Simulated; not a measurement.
# BaAlGeH (database structure): how the settings move a single-point run

Aim: see which settings change the result for BaAlGeH (database structure), by how much, and at what cost.

Program: an electronic-structure code. Level of theory: reference: DFT r2SCAN, plane waves, PAW, scalar-relativistic, no spin polarisation. These are calculated values, not measurements.

## Step 1: The structure to begin with

Symmetry: P3m1, No. 156, trigonal system. Conventional cell: a = 4.377 Å, b = 4.377 Å, c = 5.254 Å, α = 90.00°, β = 90.00°, γ = 120.00°. Ba (site symmetry 3m) is surrounded by 3 H at 2.62 Å. Al (site symmetry 3m) has 1 H at 1.74 Å as nearest neighbours. Ge (site symmetry 3m) is surrounded by 3 Al at 2.57 Å. H (site symmetry 3m) is surrounded by 1 Al at 1.74 Å.

Structure file:

```xyz
4
Lattice="2.1884 3.7904 0.0000 -2.1884 3.7904 0.0000 0.0000 0.0000 5.2544" Properties=species:S:1:pos:R:3 pbc="T T T"
Ba    0.0000    0.0000    0.0000
Al    0.0000    5.0538    2.8347
Ge    0.0000    2.5269    2.3913
H     0.0000    5.0538    4.5729
```

## Step 2: Reference

File input.yaml:

```yaml
crystal:
  lattice:
    - [2.188371, 3.790367, 0.0]
    - [-2.188371, 3.790367, 0.0]
    - [0.0, 0.0, 5.254358]
  atoms:
    - { symbol: Ba, position: [0.0, 0.0, 0.0] }
    - { symbol: Al, position: [0.66667, 0.66666, 0.5395] }
    - { symbol: Ge, position: [0.33333, 0.33334, 0.4551] }
    - { symbol: H, position: [0.66667, 0.66666, 0.8703] }
  symmetry: { tolerance: 0.0003 }
kpoints:
  mp_grid: { grid: [5, 5, 4], shift: [0, 0, 0] }
magnetization:
  spin_polarized: false
scf:
  occupations: { method: fermi_dirac }
hamiltonian:
  pseudopotentials: { kind: paw }
  xc: r2scan
basis:
  ecutwfc: 500
output:
  forces: true
  stress: true
  eigenvalues: true
```

Launch:

```
dft run input.yaml --threads 1 --pin off --max-ram 2560MiB --backend cpu --events-out ev --progress --plain --runs-dir out
```

Log, cut to the lines that bear on the results:

```text
Warning: the atoms were moved onto the symmetric positions of the space group found under crystal.symmetry.tolerance 3.0e-4 (fractional; no operation is sought that the atoms, as they stand in a round, miss by more than twice it, and no atom is moved by as much as it), and the run uses [...]
Warning: RAYON_NUM_THREADS=1 ignored (pool sized by the plan → 1); use --threads N
[...]
Pseudopotentials: kind: paw
Pseudopotential: Ba, paw, valence charge 10, recommended cutoff 500 eV (meta_gga), Ba.paw
Pseudopotential: Al, paw, valence charge 3, recommended cutoff 500 eV (meta_gga), Al.paw
Pseudopotential: Ge, paw, valence charge 14, recommended cutoff 500 eV (meta_gga), Ge.paw
Pseudopotential: H, paw, valence charge 1, recommended cutoff 500 eV (meta_gga), H.paw
Functional definition: r2SCAN
[...]
Crystal: 4 atoms, lattice volume = 87.167 Å³
Basis set: ecut = 500 eV, 2221 PW (Γ), exchange–correlation on 128×128×160 points (64 copies of the dense FFT grid, shifted against one another)
Bands: 18, of which v1, the nominal top of the filled ones, is band 14 counted from 1 (13 counted from 0)
Symmetry: 6 space group operations
Space group: P3m1 (ITA 156), of the structure as read, at distance tolerance 1.3e-3 Å
k-points: 17 of 100 (time reversal used)
[...]
SCF iter   1: F=—  HF=-10826.201095 eV  |F-HF|=—  |Δ(HF+E_count)|=         —  Δρ=5.17e-3  dr2=3.87e-2  dr2_τ=1.15e-2  ethr=1.77e-3  ⟨swp⟩=6.9  Hψ=1797  notcnv=0
[...]
SCF iter   7: F=-10826.258596 eV  HF=-10826.258596 eV  |F-HF|=1.15e-9  |Δ(HF+E_count)|=   8.43e-8  Δρ=1.84e-6  dr2=4.66e-9  dr2_τ=6.18e-11  ethr=3.57e-10  ⟨swp⟩=5.7  Hψ=1551  notcnv=0
[...]
SCF converged after 7 iterations
Free energy (F): -10826.258596 eV
[...]
E sigma→0 (E₀):  -10826.258314 eV
Entropy (-TS):   -0.000564 eV (-0.141 meV/atom)
Fermi energy:    7.866992 eV
[...]
--- Forces (eV/Å), atoms counted from 1 ---
  atom   1  Ba     0.00000000     0.00000000     0.01462741
  atom   2  Al     0.00000000    -0.00000000     0.10512634
  atom   3  Ge     0.00000000     0.00000000    -0.01566812
  atom   4  H     -0.00000000    -0.00000000    -0.10421076
[...]
--- Stress (GPa, compression-positive) ---
       -0.982768      -0.000000       0.000000
        0.000000      -0.982768       0.000000
        0.000000       0.000000      -0.594911
  P = ⅓ Tr σ = -0.8535 GPa (-8.535 kbar)
--- Band table (eV; the first three rows and the last of 17) ---
  k-point 0: bands = ["-20.8718", "-16.3637", "-16.3637", "-16.3181", "-16.3181", "-16.3136", "-5.8453", "-5.5041", "-5.5041", "-2.1667", "2.8605", "6.6702", "6.9780", "6.9780", "8.7712", "10.9028", "10.9028", "12.0464"]
[...]
```

Wall time 8.7 s (1 thread of Arm Neoverse V1, shared host); peak memory 0.49 GiB.

## Step 3: Variant: occupations.method methfessel_paxton, occupations.width 0.15, dr2_threshold 1.0e-06, scf.algorithm direct_min

input.yaml, as its differences from that of step 2:

```diff
@@ -16,3 +16,5 @@
 scf:
-  occupations: { method: fermi_dirac }
+  occupations: { method: methfessel_paxton, width: 0.15 }
+  convergence: { dr2_threshold: 1.0e-06 }
+  algorithm: direct_min
 hamiltonian:
```

Launch:

```
dft run input.yaml --threads 1 --pin off --max-ram 2560MiB --backend cpu --events-out ev --progress --plain --runs-dir out
```

Log, cut to the lines that bear on the results:

```text
Warning: the atoms were moved onto the symmetric positions of the space group found under crystal.symmetry.tolerance 3.0e-4 (fractional; no operation is sought that the atoms, as they stand in a round, miss by more than twice it, and no atom is moved by as much as it), and the run uses [...]
Warning: scf.convergence.dr2_threshold = 1e-6 eV is looser than this run's default, which is 1e-7 eV or tighter. The error in the forces grows as the threshold's square root, so leave the key out unless less accurate forces are enough
Warning: output.stress: scf.convergence.dr2_threshold = 1e-6 eV is looser than the 4e-10 eV advised for a printed stress (1e-10 eV for each atom of the cell: 4). What an SCF threshold leaves in a stress goes as its square root, and in the free energy as the threshold itself, and one [...]
Warning: RAYON_NUM_THREADS=1 ignored (pool sized by the plan → 1); use --threads N
[...]
[... 4 set-up lines as earlier in the session ...]
[...]
SCF converged after 6 iterations
Stability not checked: this state was not tested for a lower state beside it, because cold or Methfessel-Paxton smearing, or corrected tetrahedra, fill the levels in a way that the test cannot read (fill_not_monotonic; see scf.lower_state_search)
Free energy (F): -10826.258523 eV
[...]
E sigma→0 (E₀):  -10826.258523 eV
Entropy (-TS):   0.000000 eV (0.000 meV/atom)
Fermi energy:    7.890959 eV
Step filling:    the computed levels leave a gap of 1.1712 eV = 7.8 smearing widths at the electron count; against every level under it full and every level over it empty, smearing changes F+E_penalty+E_count by +5.88e-7 meV and its σ→0 estimate by -4.10e-6 meV
[...]
--- Forces (eV/Å), atoms counted from 1 ---
  atom   1  Ba     0.00000000     0.00000000     0.01419572
  atom   2  Al     0.00000000     0.00000000     0.10531977
  atom   3  Ge     0.00000000     0.00000000    -0.01552574
  atom   4  H     -0.00000000     0.00000000    -0.10406350
[...]
--- Stress (GPa, compression-positive) ---
       -0.983303       0.000000       0.000000
        0.000000      -0.983303      -0.000000
        0.000000       0.000000      -0.594848
  P = ⅓ Tr σ = -0.8538 GPa (-8.538 kbar)
--- Band table (eV; the first three rows and the last of 17) ---
  k-point 0: bands = ["-20.8719", "-16.3634", "-16.3634", "-16.3177", "-16.3177", "-16.3133", "-5.8455", "-5.5042", "-5.5042", "-2.1666", "2.8606", "6.6703", "6.9781", "6.9781", "8.7713", "10.9029", "10.9029", "12.0464"]
[...]
```

Wall time 20 s (1 thread of Arm Neoverse V1, shared host); peak memory 0.49 GiB.

Changing the smearing, convergence setting and solver leaves the energy as it was (-0.1 meV/atom). Cost: 6 SCF cycles against 7, 20 s against 8.7 s.

## Step 4: Changing settings: mixing.algorithm anderson, mixing.beta 0.05, mixing.ndim 2, spin_polarized left out

input.yaml, as its differences from that of step 2:

```diff
@@ -13,6 +13,5 @@
   mp_grid: { grid: [5, 5, 4], shift: [0, 0, 0] }
-magnetization:
-  spin_polarized: false
 scf:
   occupations: { method: fermi_dirac }
+  mixing: { algorithm: anderson, beta: 0.05, ndim: 2 }
 hamiltonian:
```

Launch:

```
dft run input.yaml --threads 1 --pin off --max-ram 2560MiB --backend cpu --events-out ev --progress --plain --runs-dir out
```

Log, cut to the lines that bear on the results:

```text
Warning: the atoms were moved onto the symmetric positions of the space group found under crystal.symmetry.tolerance 3.0e-4 (fractional; no operation is sought that the atoms, as they stand in a round, miss by more than twice it, and no atom is moved by as much as it), and the run uses [...]
Warning: RAYON_NUM_THREADS=1 ignored (pool sized by the plan → 1); use --threads N
[...]
[... 6 set-up lines as earlier in the session ...]
[...]
Crystal: 4 atoms, lattice volume = 87.167 Å³
Basis set: ecut = 500 eV, 2221 PW (Γ), exchange–correlation on 128×128×160 points (64 copies of the dense FFT grid, shifted against one another)
[...]
SCF converged after 46 iterations
Stability not checked: this state was not tested for a lower state beside it, because the mixer in use, unlike msr1, does not test its closes by its own steps (another_mixer; see scf.mixing.algorithm and scf.lower_state_search)
Free energy (F): -10826.258596 eV
[...]
E sigma→0 (E₀):  -10826.258314 eV
Entropy (-TS):   -0.000564 eV (-0.141 meV/atom)
Fermi energy:    7.866987 eV
[...]
--- Forces (eV/Å), atoms counted from 1 ---
  atom   1  Ba     0.00000000     0.00000000     0.01460578
  atom   2  Al     0.00000000    -0.00000000     0.10515114
  atom   3  Ge     0.00000000     0.00000000    -0.01566729
  atom   4  H     -0.00000000     0.00000000    -0.10422219
[...]
--- Stress (GPa, compression-positive) ---
       -0.982749      -0.000000       0.000000
        0.000000      -0.982749       0.000000
        0.000000      -0.000000      -0.594825
  P = ⅓ Tr σ = -0.8534 GPa (-8.534 kbar)
--- Band table (eV; the first three rows and the last of 17) ---
  k-point 0: bands = ["-20.8716", "-16.3632", "-16.3632", "-16.3175", "-16.3175", "-16.3131", "-5.8452", "-5.5039", "-5.5039", "-2.1667", "2.8604", "6.6702", "6.9780", "6.9780", "8.7712", "10.9028", "10.9028", "12.0464"]
[...]
```

Run time: 29 s. Hardware: 1 thread of Arm Neoverse V1, shared host; peak memory 0.48 GiB.

With the changed mixing and spin polarisation the energy stays within 0.5 meV/atom: both runs are without spin polarisation.

## Step 5: Changed: occupations.method gaussian, occupations.width 0.05, scf.algorithm density_mixing, ecutwfc 250 eV

input.yaml, as its differences from that of step 2:

```diff
@@ -16,3 +16,4 @@
 scf:
-  occupations: { method: fermi_dirac }
+  occupations: { method: gaussian, width: 0.05 }
+  algorithm: density_mixing
 hamiltonian:
@@ -21,3 +22,3 @@
 basis:
-  ecutwfc: 500
+  ecutwfc: "250 eV"
 output:
```

Launch:

```
dft run input.yaml --threads 1 --pin off --max-ram 2560MiB --backend cpu --events-out ev --progress --plain --runs-dir out
```

Log, cut to the lines that bear on the results:

```text
Warning: the atoms were moved onto the symmetric positions of the space group found under crystal.symmetry.tolerance 3.0e-4 (fractional; no operation is sought that the atoms, as they stand in a round, miss by more than twice it, and no atom is moved by as much as it), and the run uses [...]
Warning: basis.ecutwfc = 250 eV is below the records' recommended 500 eV, and the density's cutoff is lower with it unless basis.ecutrho_ratio is high enough to keep the records' density cutoff: compare with a run at a higher cutoff
Warning: RAYON_NUM_THREADS=1 ignored (pool sized by the plan → 1); use --threads N
[...]
[... 6 set-up lines as earlier in the session ...]
[...]
Crystal: 4 atoms, lattice volume = 87.167 Å³
[...]
k-points: 17 of 100 (time reversal used)
[...]
SCF iter   1: F=—  HF=-10824.636176 eV  |F-HF|=—  |Δ(HF+E_count)|=         —  Δρ=6.05e-3  dr2=3.88e-2  dr2_τ=1.48e-2  ethr=1.77e-3  ⟨swp⟩=6.8  Hψ=1858  notcnv=0
[...]
SCF iter   7: F=-10824.623146 eV  HF=-10824.623146 eV  |F-HF|=2.85e-9  |Δ(HF+E_count)|=   1.32e-7  Δρ=2.15e-6  dr2=7.02e-9  dr2_τ=9.57e-11  ethr=3.57e-10  ⟨swp⟩=5.0  Hψ=1340  notcnv=0
[...]
SCF converged after 7 iterations
Free energy (F): -10824.623146 eV
[...]
E sigma→0 (E₀):  -10824.623146 eV
Fermi energy:    7.913945 eV
[...]
--- Forces (eV/Å), atoms counted from 1 ---
  atom   1  Ba     0.00000000     0.00000000     0.05022473
  atom   2  Al     0.00000000    -0.00000000     0.02863778
  atom   3  Ge     0.00000000     0.00000000    -0.05621664
  atom   4  H     -0.00000000     0.00000000    -0.02371429
[...]
--- Stress (GPa, compression-positive) ---
       -0.776574      -0.000000       0.000000
        0.000000      -0.776574       0.000000
        0.000000      -0.000000      -0.106098
  P = ⅓ Tr σ = -0.5531 GPa (-5.531 kbar)
--- Band table (eV; the first three rows and the last of 17) ---
  k-point 0: bands = ["-20.8794", "-17.4468", "-17.4468", "-17.3902", "-17.3827", "-17.3827", "-5.8501", "-5.5085", "-5.5085", "-2.1674", "2.8648", "6.6864", "6.9995", "6.9995", "8.7570", "10.9180", "10.9180", "12.0635"]
[...]
```

It took 4 s on 1 thread of Arm Neoverse V1, shared host; peak memory 0.37 GiB.

Changing the smearing, solver and cutoff moves the energy by +408.8 meV/atom (σ→0 values), and the pressure goes from -0.9 to -0.6 GPa and the largest force goes from 0.11 to 0.06 eV/Å. More than one kind of setting changed, and this run alone doesn't tell their shares apart. The log warns that the cutoff is under what these potentials recommend, so the shift holds truncation error. Cost: 4 s against 8.7 s. These settings are too coarse to quote as the system's properties.

## Step 6: Variant: accuracy high

input.yaml, as its differences from that of step 2:

```diff
@@ -26 +26,6 @@
   eigenvalues: true
+  write_density: true
+  write_potential: true
+  elf: true
+  volumetric_format: npy
+accuracy: high
```

Launch:

```
dft run input.yaml --threads 1 --pin off --max-ram 2560MiB --backend cpu --events-out ev --progress --plain --runs-dir out
```

Log, cut to the lines that bear on the results:

```text
Warning: the atoms were moved onto the symmetric positions of the space group found under crystal.symmetry.tolerance 3.0e-4 (fractional; no operation is sought that the atoms, as they stand in a round, miss by more than twice it, and no atom is moved by as much as it), and the run uses [...]
Warning: RAYON_NUM_THREADS=1 ignored (pool sized by the plan → 1); use --threads N
[...]
[... 6 set-up lines as earlier in the session ...]
[...]
Crystal: 4 atoms, lattice volume = 87.167 Å³
Basis set: ecut = 500 eV, 2221 PW (Γ), exchange–correlation on 180×180×225 points (125 copies of the dense FFT grid, shifted against one another)
[...]
SCF iter   9: F=-10826.258596 eV  HF=-10826.258596 eV  |F-HF|=3.64e-12  |Δ(HF+E_count)|=  9.28e-11  Δρ=8.82e-8  dr2=7.06e-12  dr2_τ=1.96e-13  ethr=1.00e-12  ⟨swp⟩=6.1  Hψ=1480  notcnv=0
[...]
SCF converged after 9 iterations
Free energy (F): -10826.258596 eV
[...]
E sigma→0 (E₀):  -10826.258314 eV
Entropy (-TS):   -0.000564 eV (-0.141 meV/atom)
Fermi energy:    7.866978 eV
[...]
--- Forces (eV/Å), atoms counted from 1 ---
  atom   1  Ba     0.00000000     0.00000000     0.01463385
  atom   2  Al     0.00000000    -0.00000000     0.10522329
  atom   3  Ge     0.00000000    -0.00000000    -0.01566423
  atom   4  H     -0.00000000     0.00000000    -0.10419259
[...]
--- Stress (GPa, compression-positive) ---
       -0.982760      -0.000000       0.000000
        0.000000      -0.982760      -0.000000
        0.000000       0.000000      -0.594955
  P = ⅓ Tr σ = -0.8535 GPa (-8.535 kbar)
--- Band table (eV; the first three rows and the last of 17) ---
  k-point 0: bands = ["-20.8717", "-16.3637", "-16.3637", "-16.3180", "-16.3180", "-16.3136", "-5.8453", "-5.5040", "-5.5040", "-2.1667", "2.8605", "6.6702", "6.9780", "6.9780", "8.7712", "10.9028", "10.9028", "12.0464"]
[...]
```

Run time: 16 s. Hardware: 1 thread of Arm Neoverse V1, shared host; peak memory 0.76 GiB.

Changing the accuracy level hardly moves the energy: 0.0 meV/atom.

## Step 7: All runs together

| run | ending | energy change | pressure (GPa) | gap (eV) | force (eV/Å) | cycles | time |
| --- | --- | --- | --- | --- | --- | --- | --- |
| reference | converged | 0 | -0.9 | 1.17 | 0.11 | 7 | 8.7 s |
| 1: occupations.method methfessel_paxton, occupations.width 0.15, dr2_threshold 1.0e-06, scf.algorithm direct_min | converged | -0.1 meV/atom (σ→0) | -0.9 | 1.17 | 0.11 | 6 | 20 s |
| 2: mixing.algorithm anderson, mixing.beta 0.05, mixing.ndim 2, spin_polarized left out | converged | 0.0 meV/atom | -0.9 | 1.17 | 0.11 | 46 | 29 s |
| 3: occupations.method gaussian, occupations.width 0.05, scf.algorithm density_mixing, ecutwfc 250 eV | converged | +408.8 meV/atom (σ→0) | -0.6 | 1.17 | 0.06 | 7 | 4 s |
| 4: accuracy high | converged | 0.0 meV/atom | -0.9 | 1.17 | 0.11 | 9 | 16 s |

Times don't compare one to one where runs were asked for different outputs or read a saved state (see the inputs); cycles may leave out searches for a lower state.

Residual by cycle in the longest SCF loop of each run; runs are numbered as in the table. The quantity is the density residual dr2, in eV.

```csv
cycle,reference,run 1,run 2,run 3,run 4
1,0.0387,0.0377,0.0387,0.0388,0.0387
5,5.7e-6,4.9e-8,0.00175,2.6e-6,5.6e-6
9,-,-,5.0e-4,-,7.1e-12
13,-,-,1.3e-4,-,-
17,-,-,5.5e-5,-,-
21,-,-,2.2e-5,-,-
26,-,-,5.4e-6,-,-
30,-,-,2.3e-6,-,-
34,-,-,6.4e-7,-,-
38,-,-,3.0e-7,-,-
42,-,-,9.6e-8,-,-
46,-,-,3.2e-8,-,-
```

What this shows: Run 3 ran under the cutoff that the potentials recommend, as the log warns, so basis error is mixed into its values. The gap of the reference lacks spin-orbit coupling, though the cell holds Ba.

These are semilocal Kohn-Sham gaps, which aren't the measured quantity. Such gaps usually fall short of the measured ones.
